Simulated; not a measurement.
# SnI4 (Pa-3): seeking the equilibrium cell, part 2 of 2

Aim: the volume at which the pressure of SnI4 (Pa-3) vanishes.

DFT PBE, scalar-relativistic, plane waves, PAW. The steps go on from the part before. The runs add the D3(BJ) dispersion term to the functional named.

## (3) The same volume, run 2

Contents of input.yaml:

```yaml
crystal:
  lattice:
    - [12.0775333907, 0.0, 0.0]
    - [0.0, 12.0775333907, 0.0]
    - [0.0, 0.0, 12.0775333907]
  atoms:
    - { symbol: Sn, position: [0.1274031844, 0.1274031844, 0.1274031844] }
    - { symbol: Sn, position: [0.3725968156, 0.8725968156, 0.6274031844] }
    - { symbol: Sn, position: [0.6274031844, 0.3725968156, 0.8725968156] }
    - { symbol: Sn, position: [0.8725968156, 0.6274031844, 0.3725968156] }
    - { symbol: Sn, position: [0.8725968156, 0.8725968156, 0.8725968156] }
    - { symbol: Sn, position: [0.6274031844, 0.1274031844, 0.3725968156] }
    - { symbol: Sn, position: [0.3725968156, 0.6274031844, 0.1274031844] }
    - { symbol: Sn, position: [0.1274031844, 0.3725968156, 0.6274031844] }
    - { symbol: I, position: [0.2565537884, 0.2565537884, 0.2565537884] }
    - { symbol: I, position: [0.2434462116, 0.7434462116, 0.7565537884] }
    - { symbol: I, position: [0.7565537884, 0.2434462116, 0.7434462116] }
    - { symbol: I, position: [0.7434462116, 0.7565537884, 0.2434462116] }
    - { symbol: I, position: [0.7434462116, 0.7434462116, 0.7434462116] }
    - { symbol: I, position: [0.7565537884, 0.2565537884, 0.2434462116] }
    - { symbol: I, position: [0.2434462116, 0.7565537884, 0.2565537884] }
    - { symbol: I, position: [0.2565537884, 0.2434462116, 0.7565537884] }
    - { symbol: I, position: [0.0013829986, -0.0044239576, 0.2579497471] }
    - { symbol: I, position: [0.2579497471, 0.0013829986, -0.0044239576] }
    - { symbol: I, position: [-0.0044239576, 0.2579497471, 0.0013829986] }
    - { symbol: I, position: [0.5044239576, 0.7420502529, 0.5013829986] }
    - { symbol: I, position: [0.7579497471, 0.4986170014, 1.0044239576] }
    - { symbol: I, position: [1.0044239576, 0.7579497471, 0.4986170014] }
    - { symbol: I, position: [0.2420502529, 0.9986170014, 0.4955760424] }
    - { symbol: I, position: [0.7420502529, 0.5013829986, 0.5044239576] }
    - { symbol: I, position: [0.4955760424, 0.2420502529, 0.9986170014] }
    - { symbol: I, position: [0.5013829986, 0.5044239576, 0.7420502529] }
    - { symbol: I, position: [0.9986170014, 0.4955760424, 0.2420502529] }
    - { symbol: I, position: [0.4986170014, 1.0044239576, 0.7579497471] }
    - { symbol: I, position: [0.9986170014, 1.0044239576, 0.7420502529] }
    - { symbol: I, position: [0.7420502529, 0.9986170014, 1.0044239576] }
    - { symbol: I, position: [1.0044239576, 0.7420502529, 0.9986170014] }
    - { symbol: I, position: [0.4955760424, 0.2579497471, 0.4986170014] }
    - { symbol: I, position: [0.2420502529, 0.5013829986, -0.0044239576] }
    - { symbol: I, position: [-0.0044239576, 0.2420502529, 0.5013829986] }
    - { symbol: I, position: [0.7579497471, 0.0013829986, 0.5044239576] }
    - { symbol: I, position: [0.2579497471, 0.4986170014, 0.4955760424] }
    - { symbol: I, position: [0.5044239576, 0.7579497471, 0.0013829986] }
    - { symbol: I, position: [0.4986170014, 0.4955760424, 0.2579497471] }
    - { symbol: I, position: [0.0013829986, 0.5044239576, 0.7579497471] }
    - { symbol: I, position: [0.5013829986, -0.0044239576, 0.2420502529] }
basis:
  ecutwfc: 420
  ecutrho_ratio: 4
kpoints:
  mp_grid: { grid: [2, 2, 2] }
hamiltonian:
  xc: pbe
  dispersion: d3bj
scf:
  occupations: { method: gaussian, width: 0.05 }
output:
  forces: true
  stress: true
  eigenvalues: true
relax:
  f_tol: 0.01
  max_steps: 30
  cell: { stress_tol: 0.04 }
```

Run with:

```bash
dft run input.yaml --threads 8 --pin off --max-ram 22528MiB --backend cpu --events-out ev --progress --plain --runs-dir out
```

What it wrote:

```text
Warning: RAYON_NUM_THREADS=8 ignored (pool sized by the plan → 8); use --threads N
Engine: dft, x86_64-unknown-linux-gnu
Pseudopotentials: kind: paw
Pseudopotential: Sn, paw, valence charge 14, recommended cutoff 420 eV (normal), Sn.paw
Pseudopotential: I, paw, valence charge 17, recommended cutoff 420 eV (normal), I.paw
Functional definition: PBE
  parameter kappa = 0.804
  parameter beta = 0.06672455060314922
  exchange = pbe_x(kappa = kappa, mu = beta*pi^2/3)
  correlation = pbe_c(beta = beta)
Crystal: 40 atoms, lattice volume = 1761.711 Å³
Basis set: ecut = 420 eV, 34457 PW (Γ), exchange–correlation on 162×162×162 points (8 copies of the dense FFT grid, shifted against one another)
Bands: 394, of which v1, the nominal top of the filled ones, is band 328 counted from 1 (327 counted from 0)
Symmetry: 24 space group operations
Space group: Pa-3 (ITA 205), of the structure as read, at distance tolerance 1.2e-4 Å
k-points: 4 of 8
Non-local potential: Sn, projectors of the file, l = 0: 2, l = 1: 2, l = 2: 2, l = 3: 2
Non-local potential: I, projectors of the file, l = 0: 2, l = 1: 2, l = 2: 2, l = 3: 2
PAW form: soft (Blöchl's): semilocal exchange-correlation on the pseudo side does not see the compensation charge
PAW one-centre angular grid: Sn, 590 points (default); XC on 64 Gauss nodes
PAW one-centre angular grid: I, 590 points (default); XC on 64 Gauss nodes
Initial density: superposition of atomic densities (neutral atoms: chi_scale 0, normalization atom), corrected by the library's trained network
Initial wavefunctions: pseudopotential atomic-orbital guess
Functional: x = pbe(κ = 0.804, μ = 0.2195149727645171), c = pbe(β = 0.06672455060314922)
SCF iter   1: F=—  HF=-288631.444075 eV  |F-HF|=—  |Δ(HF+E_count)|=         —  Δρ=6.83e-4  dr2=7.75e-3  ethr=1.77e-3  ⟨swp⟩=6.5  Hψ=6187  notcnv=0  defer=160
preconditioner: auto → Resta (q_TF=auto, 2.314 Å⁻¹)  ε∞=3.1  [insulator: Δε(μ)=1.698 eV  Ē_g=9.670 eV  σ=0.050 eV  W_gap=1.00  n_scr=364 (ndim 8)  ℏωp=14.2 eV  f_vac=0.110  D(μ)=0.00/eV (n_scr^D=0)  ε∞_Penn≈3.1]
SCF iter   2: F=—  HF=-288631.431033 eV  |F-HF|=—  |Δ(HF+E_count)|=   1.30e-2  Δρ=4.31e-4  dr2=2.53e-3  ethr=1.18e-6  ⟨swp⟩=3.0  Hψ=3800  notcnv=0  defer=187
SCF iter   3: F=—  HF=-288631.432700 eV  |F-HF|=—  |Δ(HF+E_count)|=   1.67e-3  Δρ=2.01e-4  dr2=5.00e-4  ethr=3.85e-7  ⟨swp⟩=2.0  Hψ=2016  notcnv=0  defer=187
SCF iter   4: F=—  HF=-288631.433817 eV  |F-HF|=—  |Δ(HF+E_count)|=   1.12e-3  Δρ=5.08e-5  dr2=4.83e-5  ethr=7.63e-8  ⟨swp⟩=2.0  Hψ=2016  notcnv=0  defer=187
SCF iter   5: F=—  HF=-288631.434826 eV  |F-HF|=—  |Δ(HF+E_count)|=   1.01e-3  Δρ=2.16e-5  dr2=1.34e-5  ethr=7.37e-9  ⟨swp⟩=2.0  Hψ=2016  notcnv=0  defer=187
SCF iter   6: F=—  HF=-288631.434826 eV  |F-HF|=—  |Δ(HF+E_count)|=   4.64e-8  Δρ=6.41e-6  dr2=7.41e-7  ethr=2.04e-9  ⟨swp⟩=3.0  Hψ=2656  notcnv=0  defer=187
SCF iter   7: F=-288631.434826 eV  HF=-288631.434826 eV  |F-HF|=3.72e-8  |Δ(HF+E_count)|=   4.07e-7  Δρ=1.16e-6  dr2=3.64e-8  ethr=1.52e-11  ⟨swp⟩=16.0  Hψ=11019  notcnv=0
SCF 1 converged in 7 iterations: F = -288631.434826 eV  dr2 = 3.64e-8
relax step   1: F+E_penalty+E_count = -288631.43482607 eV  Δ(F+E_penalty+E_count) = +0.000e0 eV  max|allowed force component| = 6.205e-3 eV/Å  Δτ_max = 0.0000 Å  P = -0.005 GPa  Ω = 1761.711 Å³  (7 SCF iters, dr2 threshold 1.00e-7 eV, accepted)
[... 4 lines left out ...]
eigensolver tolerance schedule: the retry pair's looser diagonalisation over-reported the residual by 13540.74 of it (diagonalisation noise at an unbounded share of the residual, at the tolerance the schedule requests for it); recorded, not acted on — ethr = c·dr2/N_el stays at c = 1.0e-1
[... 7 lines left out ...]
SCF 2 converged in 7 iterations: F = -288631.434826 eV  dr2 = 2.48e-11
relax step   2: F+E_penalty+E_count = -288631.43482609 eV  Δ(F+E_penalty+E_count) = -1.915e-8 eV  max|allowed force component| = 6.206e-3 eV/Å  Δτ_max = 0.0000 Å  P = -0.005 GPa  Ω = 1761.711 Å³  stress off target by 5.05e-3 GPa  SCF on the basis re-selected at this cell (its energy is not comparable with the rows above)  (7 SCF iters)
[... 1 line left out ...]
SCF converged after 7 iterations
Free energy (F): -288631.434826 eV
Harris-Foulkes:  -288631.434826 eV  (|F-HF|=1.16e-10)
Internal energy: -288631.434826 eV  (E = F + TS)
E sigma→0 (E₀):  -288631.434826 eV
Fermi energy:    4.827219 eV
--- Per-component energies (eV) ---
  E_band       = -14215.514686
  E_kinetic    = 7519.284148
  E_local      = -78743.598803  (includes V_loc(G=0)·N_el)
  E_nonlocal   = -3167.320584
  E_hartree    = 40606.656196
  E_xc         = -7133.268414
  E_vxc        = -4850.302924  (∫ρ·V_xc dr)
  E_paw        = -187222.841701  (= ΣΔE_a)
  E_vpaw       = -16186.888641  (= ΣTr[D̂ρ^β])
  E_aug_tail   = -0.000209  (compensation charges beyond the density's cutoff)
  E_ewald      = -60479.159383
  E_disp       = -11.186076  (pairwise vdW)
  E_smearing   = -0.000000  (= −TS)
  E_closure    = -0.000000  (closes the sum)
  Σ components = -288631.434826   (vs F -288631.434826, Δ=0.00e0)
--- Forces (eV/Å), atoms counted from 1 ---
  atom   1  Sn    -0.00620577    -0.00620577    -0.00620577
  atom   2  Sn     0.00620577     0.00620577    -0.00620577
  atom   3  Sn    -0.00620577     0.00620577     0.00620577
  atom   4  Sn     0.00620577    -0.00620577     0.00620577
  atom   5  Sn     0.00620577     0.00620577     0.00620577
  atom   6  Sn    -0.00620577    -0.00620577     0.00620577
  atom   7  Sn     0.00620577    -0.00620577    -0.00620577
  atom   8  Sn    -0.00620577     0.00620577    -0.00620577
  atom   9  I      0.00476717     0.00476717     0.00476717
  atom  10  I     -0.00476717    -0.00476717     0.00476717
  atom  11  I      0.00476717    -0.00476717    -0.00476717
  atom  12  I     -0.00476717     0.00476717    -0.00476717
  atom  13  I     -0.00476717    -0.00476717    -0.00476717
  atom  14  I      0.00476717     0.00476717    -0.00476717
  atom  15  I     -0.00476717     0.00476717     0.00476717
  atom  16  I      0.00476717    -0.00476717     0.00476717
  atom  17  I      0.00190827     0.00272971    -0.00063291
  atom  18  I     -0.00063291     0.00190827     0.00272971
  atom  19  I      0.00272971    -0.00063291     0.00190827
  atom  20  I     -0.00272971     0.00063291     0.00190827
  atom  21  I     -0.00063291    -0.00190827    -0.00272971
  atom  22  I     -0.00272971    -0.00063291    -0.00190827
  atom  23  I      0.00063291    -0.00190827     0.00272971
  atom  24  I      0.00063291     0.00190827    -0.00272971
  atom  25  I      0.00272971     0.00063291    -0.00190827
  atom  26  I      0.00190827    -0.00272971     0.00063291
  atom  27  I     -0.00190827     0.00272971     0.00063291
  atom  28  I     -0.00190827    -0.00272971    -0.00063291
  atom  29  I     -0.00190827    -0.00272971     0.00063291
  atom  30  I      0.00063291    -0.00190827    -0.00272971
  atom  31  I     -0.00272971     0.00063291    -0.00190827
  atom  32  I      0.00272971    -0.00063291    -0.00190827
  atom  33  I      0.00063291     0.00190827     0.00272971
  atom  34  I      0.00272971     0.00063291     0.00190827
  atom  35  I     -0.00063291     0.00190827    -0.00272971
  atom  36  I     -0.00063291    -0.00190827     0.00272971
  atom  37  I     -0.00272971    -0.00063291     0.00190827
  atom  38  I     -0.00190827     0.00272971    -0.00063291
  atom  39  I      0.00190827    -0.00272971    -0.00063291
  atom  40  I      0.00190827     0.00272971     0.00063291
  max |Σ_I F_I| component: 4.12e-18 eV/Å
--- Stress (GPa, compression-positive) ---
       -0.005050       0.000000       0.000000
        0.000000      -0.005050       0.000000
        0.000000       0.000000      -0.005050
  P = ⅓ Tr σ = -0.0050 GPa (-0.050 kbar)
--- Band table (eV) ---
[... 4 lines left out ...]
--- Relaxed structure (1 steps of the walk, 1 accepted, 1 SCFs on fresh bases) ---
  F+E_penalty+E_count = -288631.43482609 eV   max|allowed force component| = 6.206e-3 eV/Å   (the final SCF, on the basis selected at the relaxed cell)
  cell:  # Å, volume = 1761.7113 Å³
    - [12.0775333907, 0.0, 0.0]
    - [0.0, 12.0775333907, 0.0]
    - [0.0, 0.0, 12.0775333907]
  atoms:
    - { symbol: Sn, position: [0.1274031844, 0.1274031844, 0.1274031844] }
    - { symbol: Sn, position: [0.3725968156, 0.8725968155999999, 0.6274031844] }
    - { symbol: Sn, position: [0.6274031844, 0.3725968156, 0.8725968155999999] }
    - { symbol: Sn, position: [0.8725968155999999, 0.6274031844, 0.3725968156] }
    - { symbol: Sn, position: [0.8725968155999999, 0.8725968155999999, 0.8725968155999999] }
    - { symbol: Sn, position: [0.6274031844, 0.1274031844, 0.3725968156] }
    - { symbol: Sn, position: [0.3725968156, 0.6274031844, 0.1274031844] }
    - { symbol: Sn, position: [0.1274031844, 0.3725968156, 0.6274031844] }
    - { symbol: I, position: [0.2565537884, 0.2565537884, 0.2565537884] }
    - { symbol: I, position: [0.2434462116, 0.7434462116, 0.7565537884] }
    - { symbol: I, position: [0.7565537884, 0.2434462116, 0.7434462116] }
    - { symbol: I, position: [0.7434462116, 0.7565537884, 0.2434462116] }
    - { symbol: I, position: [0.7434462116, 0.7434462116, 0.7434462116] }
    - { symbol: I, position: [0.7565537884, 0.2565537884, 0.2434462116] }
    - { symbol: I, position: [0.2434462116, 0.7565537884, 0.2565537884] }
    - { symbol: I, position: [0.2565537884, 0.2434462116, 0.7565537884] }
    - { symbol: I, position: [0.0013829986, -0.0044239576, 0.2579497471] }
    - { symbol: I, position: [0.2579497471, 0.0013829986, -0.0044239576] }
    - { symbol: I, position: [-0.0044239576, 0.2579497471, 0.0013829986] }
    - { symbol: I, position: [0.5044239576, 0.7420502529, 0.5013829986] }
    - { symbol: I, position: [0.7579497471, 0.4986170013999999, 1.0044239576] }
    - { symbol: I, position: [1.0044239576, 0.7579497471, 0.4986170013999999] }
    - { symbol: I, position: [0.24205025289999998, 0.9986170014, 0.49557604239999997] }
    - { symbol: I, position: [0.7420502529, 0.5013829986, 0.5044239576] }
    - { symbol: I, position: [0.49557604239999997, 0.24205025289999998, 0.9986170014] }
    - { symbol: I, position: [0.5013829986, 0.5044239576, 0.7420502529] }
    - { symbol: I, position: [0.9986170014, 0.49557604239999997, 0.24205025289999998] }
    - { symbol: I, position: [0.4986170013999999, 1.0044239576, 0.7579497471] }
    - { symbol: I, position: [0.9986170014, 1.0044239576, 0.7420502529] }
    - { symbol: I, position: [0.7420502529, 0.9986170014, 1.0044239576] }
    - { symbol: I, position: [1.0044239576, 0.7420502529, 0.9986170014] }
    - { symbol: I, position: [0.49557604239999997, 0.2579497471, 0.4986170013999999] }
    - { symbol: I, position: [0.24205025289999998, 0.5013829986, -0.0044239576] }
    - { symbol: I, position: [-0.0044239576, 0.24205025289999998, 0.5013829986] }
    - { symbol: I, position: [0.7579497471, 0.0013829986, 0.5044239576] }
    - { symbol: I, position: [0.2579497471, 0.4986170013999999, 0.49557604239999997] }
    - { symbol: I, position: [0.5044239576, 0.7579497471, 0.0013829986] }
    - { symbol: I, position: [0.4986170013999999, 0.49557604239999997, 0.2579497471] }
    - { symbol: I, position: [0.0013829986, 0.5044239576, 0.7579497471] }
    - { symbol: I, position: [0.5013829986, -0.0044239576, 0.24205025289999998] }
```

It took 42 s on 8 threads of Intel Xeon 6975P-C (Granite Rapids), shared host; peak memory 11 GiB.

Step by step:

```tsv
step	energy from step 1 (meV/atom)	largest force component (eV/Å)	pressure (GPa)	volume (Å³/atom)
1	0.0	0.006	-0.01	44.043
2	0.0	0.006	-0.01	44.043
```

Step 1 is the start. Step 2 repeats the geometry before it on a plane-wave basis chosen anew for the final cell, which leaves the energy as it was. The run keeps the 24 symmetry operations that it found, so it can't reach a distortion that breaks them.

This gives: volume 44.043 Å³/atom, pressure -0.01 GPa, gap on the mesh 1.70 eV.

## (4) The runs together

```tsv
run	functional	volume (Å³/atom)	pressure (GPa)	energy from the first of its functional (meV/atom)	k mesh
1	PBE	44.043	-0.01	0.0	2×2×2
2	PBE	44.043	-0.01	0.0	2×2×2
```

## (5) What came out

This closing draws on all 2 parts. Changes of volume or cell count from the first structure of part 1.

| quantity | value |
| --- | --- |
| volume | 44.043 Å³/atom |
| pressure | -0.01 GPa |
| conventional cell | a = 12.078 Å, b = 12.078 Å, c = 12.078 Å, α = 90.00°, β = 90.00°, γ = 90.00° |
| gap on the mesh | 1.70 eV |

In words: The volume went from 50.20 to 44.04 Å³/atom (-12.3 %), where 0.01 GPa is left.

These are semilocal Kohn-Sham gaps, which aren't the measured quantity. Such gaps usually fall short of the measured ones; spin-orbit coupling, left out here, narrows gaps with I, so the two errors partly cancel.
